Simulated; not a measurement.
In2Ag:

```
In Ag
1.0
    -3.43450    3.43450    2.80200
     3.43450   -3.43450    2.80200
     3.43450    3.43450   -2.80200
In Ag
4 2
Direct
  0.34200 0.15800 0.50000
  0.84200 0.34200 0.18400
  0.65800 0.84200 0.50000
  0.15800 0.65800 0.81600
  0.25000 0.25000 0.00000
  0.75000 0.75000 0.00000
```

```yaml
Program: an electronic-structure code
Task: relaxation of cell and atoms
Functional: PBEsol
Potentials_or_basis: built-in PAW
Cutoff: "420 eV (not typed: the program's choice for these potentials)"
k_mesh: 6 × 6 × 6
Occupations: fermi-dirac, width 0.05 eV
Spin: no spin polarisation
```

At the start: volume 22.03 Å³/atom.

Question: Where does the relaxation end?

Answer: It ends after 5 steps and the volume is 21.71 Å³/atom (-1.5 %); space group I4/mcm (No. 140, to 0.05 Å).

The path:
```tsv
step	energy change (eV)	largest force (eV/Å)	volume (Å³)
1	0.0000	0.1554	132.21
2	-0.0121	0.1089	129.12
3	-0.0171	0.0183	130.28
4	-0.0172	0.0039	130.27
5	-0.0166	0.0039	130.27
```

Final structure:
```xyz
6
Lattice="-3.4240 3.4240 2.7779 3.4240 -3.4240 2.7779 3.4240 3.4240 -2.7779" Properties=species:S:1:pos:R:3 pbc="T T T"
In    1.0581    2.3659    0.0000
In   -1.0581    2.3659    2.7779
In    2.3659    1.0581    2.7779
In    4.4821    1.0581    0.0000
Ag    0.0000    0.0000    1.3889
Ag    0.0000    0.0000    4.1668
```

Caveat: the plane-wave basis is chosen anew once the cell has moved, so the energies of steps on either side of that aren't comparable; the PAW data sets come from PBE, with cores solved anew for the run's functional, which leaves a small shift of forces and pressure.

Timing: the PBEsol cell relaxation behind this (6 atoms in its input) took 18 s (wall time) on 2 threads of Intel Xeon 6975P-C (Granite Rapids), with a peak memory of 0.61 GiB. The command was `dft run input.yaml --threads 2 --pin off --max-ram 5632MiB --backend cpu --events-out ev --progress --plain --runs-dir out`. The host was shared, so the time is rough. The program was a development build.
